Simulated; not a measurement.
BaSr3Ti4O12: Electric field gradients

The cell is a Materials Project structure (computed, not necessarily an observed phase), taken as it stands.

```cif
data_BaSr3Ti4O12
_symmetry_space_group_name_H-M 'P4/mmm'
_symmetry_Int_Tables_number 123
_cell_length_a 3.9684
_cell_length_b 3.9684
_cell_length_c 15.8764
_cell_angle_alpha 90.000
_cell_angle_beta 90.000
_cell_angle_gamma 90.000
loop_
_atom_site_label
_atom_site_type_symbol
_atom_site_symmetry_multiplicity
_atom_site_Wyckoff_symbol
_atom_site_fract_x
_atom_site_fract_y
_atom_site_fract_z
Ba Ba 1 a 0.0000 0.0000 0.0000
Sr2 Sr 2 g 0.0000 0.0000 0.2509
Sr3 Sr 1 b 0.0000 0.0000 0.5000
Ti5 Ti 2 h 0.5000 0.5000 0.1282
Ti6 Ti 2 h 0.5000 0.5000 0.3754
O9 O 4 i 0.0000 0.5000 0.1297
O10 O 4 i 0.0000 0.5000 0.3752
O13 O 1 c 0.5000 0.5000 0.0000
O14 O 2 h 0.5000 0.5000 0.2514
O15 O 1 d 0.5000 0.5000 0.5000
```

One atom of each set is listed.

All values are calculated (DFT, LDA, plane waves and PAW (field gradients read without the response of the frozen cores, which leaves them typically 4 to 6 % off), scalar-relativistic, 420 eV cutoff, Γ-centred 6×6×2 k-points, Fermi–Dirac smearing 0.02 eV), not measured.

V_zz is the principal component of the electric field gradient with the largest magnitude, η = (V_xx − V_yy)/V_zz and C_Q = eQV_zz/h.

135Ba: I = 3/2, Q = 153.0 mb; 87Sr: I = 9/2, Q = 305.0 mb; 49Ti: I = 7/2, Q = 247.0 mb; O-17: I = 5/2, Q = -25.58 mb. Quadrupole moments are those of Pyykkö's year-2017 table.

Q: What field gradients does the calculation give at each kind of site?

A: 

| site | atoms | first shell | V_zz (10²¹ V/m²) | η | C_Q (MHz) |
| --- | --- | --- | --- | --- | --- |
| Ba | 1 | 12 O at 2.81–2.86 Å | 1.13 | 0.00 | 4.18 |
| Sr2 | 2 | 12 O at 2.76–2.81 Å | -0.23 | 0.00 | -1.69 |
| Sr3 | 1 | 12 O at 2.80–2.81 Å | -0.050 | 0.00 | -0.371 |
| Ti5 | 2 | 6 O at 1.96–2.03 Å | 0.42 | 0.00 | 2.53 |
| Ti6 | 2 | 6 O at 1.97–1.98 Å | -0.44 | 0.00 | -2.63 |
| O9 | 4 | 2 Ti at 1.98 Å, angle 179°; also 2 Sr at 2.76 Å, 2 Ba at 2.86 Å | 1.75 | 0.07 | -1.08 |
| O10 | 4 | 2 Ti at 1.98 Å, angle 180°; also 4 Sr at 2.80 Å | 1.52 | 0.07 | -0.939 |
| O13 | 1 | 2 Ti at 2.03 Å, angle 180°; also 4 Ba at 2.81 Å | 2.37 | 0.00 | -1.47 |
| O14 | 2 | 2 Ti at 1.96–1.97 Å, angle 180°; also 4 Sr at 2.81 Å | 1.53 | 0.00 | -0.948 |
| O15 | 1 | 2 Ti at 1.98 Å, angle 180°; also 4 Sr at 2.81 Å | 1.31 | 0.00 | -0.811 |

An axis of threefold or higher order runs through Ba, Sr2, Sr3, Ti5, Ti6 and O13 and others, so V_zz lies along it and η is zero. At O9 and O10 V_zz points along the line of its two bonds (within 1°) in each case.

At this cell the LDA pressure is -12 GPa, so with LDA the cell would shrink if it were relaxed. Without spin–orbit coupling (the program notes it for Ba and Sr) the gradients can shift by some per cent, and by up to a factor of two, as the program warns.

The run behind this (20 atoms in its input) took 38 s on one thread of Intel Xeon Platinum 8259CL (Skylake/Cascade Lake), with a peak memory of 0.76 GiB. Command: `dft run input.yaml --threads 1 --pin off --max-ram 3072MiB --backend cpu --events-out ev --progress --plain --runs-dir out`. The host was shared, so the time is rough. The program was a development build.
